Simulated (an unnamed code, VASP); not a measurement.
One calculation of NiO2, two programs

Contents of INCAR:

```
ALGO = Normal
EDIFF = 1E-7
ENCUT = 520
GGA = PE
ISIF = 2
ISMEAR = -1
ISPIN = 2
LASPH = True
LCHARG = True
LELF = True
LMAXMIX = 4
LORBIT = 11
LREAL = False
LVHAR = True
LWAVE = False
MAGMOM = 1 0 0
NBANDS = 22
NELM = 150
PREC = Accurate
SIGMA = 0.05
```

File KPOINTS:

```
k-points
0
Gamma
  11 11 6
```

File POSCAR:

```
NiO2
1.0
    2.4377000000     -1.4070500000      0.0000000000
    2.4377000000      1.4070500000      0.0000000000
   -1.6073222799      0.0000000000      4.5253057372
Ni O
1 2
Direct
    0.0178570000     -0.0037640000      0.0066940000
    0.2610660000      0.2710570000      0.7703270000
    0.7457700000      0.7452630000      0.2477470000
```

The input input.yaml:

```yaml
crystal:
  lattice:
    - [2.4377, -1.40705, 0.0]
    - [2.4377, 1.40705, 0.0]
    - [-1.6073222799, 0.0, 4.5253057372]
  atoms:
    - { symbol: Ni, position: [0.017857, -0.003764, 0.006694], spin: 1.0 }
    - { symbol: O, position: [0.261066, 0.271057, 0.770327] }
    - { symbol: O, position: [0.74577, 0.745263, 0.247747] }
hamiltonian:
  xc: pbe
  pseudopotentials: { kind: paw }
magnetization:
  spin_polarized: true
kpoints:
  mp_grid: { grid: [11, 11, 6] }
scf:
  occupations: { method: fermi_dirac, width: 0.05 }
output:
  forces: true
  stress: true
  eigenvalues: true
```

Change from the starting cell: atoms moved at random, drawn with an rms of 0.05 Å.

Alike in both runs: task single point; functional PBE; k mesh 11 × 11 × 6; occupations fermi-dirac, width 0.05 eV; collinear spin, ferromagnetic start.

|  | VASP | unnamed code |
| --- | --- | --- |
| version | VASP 6.6.1 | unnamed code |
| potentials or method | VASP PAW PBE potentials, release 64 (Ni, O) | unnamed-code PAW |
| plane-wave cutoff (eV) | 520 | 420 |
| valence electrons in the cell | 22 | 30 |

VASP gave:

* gap on the k mesh at the Fermi level (eV): 0.64
* least direct gap on the mesh (eV): 0.77
* pressure (GPa): -12.5
* largest component of the traceless stress (GPa): 7.04
* rms of the force components (eV/Å): 1.059
* net moment per atom (μB): 0.00

Q: Which values does the unnamed code return?

A: gap on the k mesh at the Fermi level (eV): 0.67; least direct gap on the mesh (eV): 0.79; pressure (GPa): -13.1; largest component of the traceless stress (GPa): 7.03; rms of the force components (eV/Å): 1.097; net moment per atom (μB): 0.00.

Atom by atom the forces differ by 0.041 eV/Å (rms over components). The two sets of potentials don't hold the same shells in valence.

Caveats: an odd mesh through Γ misses points on the zone boundary, where band edges often lie (VASP); odd divisions of the mesh miss points on the zone boundary, where band edges often lie, so the gap on the mesh can be too wide (unnamed code); the pressure holds a Pulay correction of +0.9 GPa for the finite cutoff (unnamed code); the starting moments weren't kept (unnamed code).

Time and hardware:

- unnamed code: 45 s of wall time on 2 threads of an Intel Xeon at 2.7 GHz, started by `dft run input.yaml --threads 2 --pin off --max-ram 5120MiB --backend cpu --events-out ev --progress --plain --runs-dir out`.

Each run was timed once on a host shared with other jobs, which can slow it. A time includes anything else that the run computed. The unnamed code was a development build. These times show the scale of the cost.
